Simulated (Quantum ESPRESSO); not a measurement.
Crystal: ScS.

```
CELL_PARAMETERS angstrom
0.00000 2.58300 2.58300
2.58300 0.00000 2.58300
2.58300 2.58300 0.00000
ATOMIC_POSITIONS crystal
Sc 0.50000 0.50000 0.50000
S 0.00000 0.00000 0.00000
```

Base run:

- Program: Quantum ESPRESSO 7.5
- Functional: PBE
- Potentials or basis: SSSP 1.3 efficiency PBE
- Cutoff: 816 eV
- Density cutoff: 5987 eV
- k mesh: 9 × 9 × 9
- Occupations: fermi-dirac, width 0.05 eV
- Spin: no spin polarisation
- Hubbard terms: Sc d U = 6 eV

Its results: band gap on the k mesh none (metal or under the smearing width); pressure 14.8 GPa.

Question: The run is repeated on the same cell with these changes: hubbard terms from Sc d U = 6 eV to Sc d U = 5 eV. What comes out?

Answer: Band gap on the k mesh none (metal or under the smearing width); pressure 12.6 GPa.

Caveats: U without spin polarisation on a metal has little footing.

Run times: of two timed runs behind this (PBE+U single point; inputs of 2 atoms), the shorter needed 30 s of wall time and the longer 31 s, on one thread of Arm Neoverse V1. Launch command: `OMP_NUM_THREADS=1 pw.x -in pw.in > pw.out`. The hosts were shared, so the times are rough.
